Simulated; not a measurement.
# BaSi: the cost of one run

All numbers below are computed with an electronic-structure code (DFT PBE, plane waves, PAW, scalar-relativistic, no spin polarisation).

**1. The system as given**

The cell holds 4 atoms (Ba2Si2): a = 6.554 Å, b = 6.554 Å, c = 4.183 Å, α = 90.00°, β = 90.00°, γ = 134.29°.

Structure file:

```xyz
4
Lattice="2.5455 6.0393 0.0000 2.5455 -6.0393 0.0000 0.0000 0.0000 -4.1828" Properties=species:S:1:pos:R:3 pbc="T T T"
Ba    2.5455   -4.3483   -3.1371
Ba    2.5455    4.3483   -1.0457
Si    2.5455   -0.7489   -3.1371
Si    2.5455    0.7489   -1.0457
```

**2. The run**

input.yaml

```yaml
crystal:
  lattice:
    - [2.54550864, 6.03925468, 0.0]
    - [2.54550864, -6.03925468, 0.0]
    - [0.0, 0.0, -4.18277493]
  atoms:
    - { symbol: Ba, position: [0.14, 0.86, 0.75] }
    - { symbol: Ba, position: [0.86, 0.14, 0.25] }
    - { symbol: Si, position: [0.438, 0.562, 0.75] }
    - { symbol: Si, position: [0.562, 0.438, 0.25] }
kpoints:
  mp_grid: { grid: [3, 3, 4] }
magnetization:
  spin_polarized: false
scf:
  occupations: { method: cold, width: 0.15 }
  mixing: { algorithm: broyden, beta: 0.5 }
hamiltonian:
  pseudopotentials: { kind: paw }
  xc: pbe
basis:
  ecutwfc: 420
md:
  timestep: 1.0
  n_steps: 30
  ensemble: nvt_nose_hoover
  temperature: 600.0
  initial_velocities: maxwell_boltzmann
  seed: 391140
```

The run is started by

```console
$ dft run input.yaml --threads 2 --pin off --max-ram 2560MiB --backend cpu --events-out ev --progress --plain --runs-dir out
```

Q: Estimate wall time and peak memory on 2 threads of Intel Xeon Platinum 8488C (Sapphire Rapids), shared host.

About 93 s, with a peak of 0.42 GiB.
